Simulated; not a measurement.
Runs of the program on CuCl. It takes space group P6_3mc (No. 186, hexagonal). The conventional cell has a = 3.910 Å, b = 3.910 Å, c = 6.420 Å, α = 90.00°, β = 90.00°, γ = 120.00°. Cu (site symmetry 3m) has 4 Cl at 2.38 to 2.47 Å as nearest neighbours. Cl (site symmetry 3m) is surrounded by 4 Cu at 2.38 to 2.47 Å.

| cell | gap on the mesh (eV) | pressure (GPa) |
| --- | --- | --- |
| relaxed to 10 GPa | 0.98 | 10.0 |
| relaxed to 20 GPa | 1.23 | 20.0 |
| relaxed to 30 GPa | (b) | 30.0 |
| relaxed to 5 GPa | (a) | 5.0 |
| relaxed | 0.60 | 0.0 |

Alike in all rows: task relaxation of cell and atoms; level PBEsol; potentials or basis all-electron LAPW, scalar-relativistic; no spin polarisation; k mesh 8 × 8 × 4; smearing fermi-dirac 0.05 eV; basis error allowed 0.002 eV/atom.

Question: Fill in the values left out.

Answer: (a) 0.77; (b) 1.13.

A k mesh can miss the band edges.

Time and hardware: 5 timed runs behind this (PBEsol cell relaxation; inputs of 4 atoms) took 70 s to 3.4 min of wall time each (median 2 min), on 2 threads of Intel Xeon Platinum 8375C (Ice Lake). The hosts were shared with other jobs. The program was a development build.
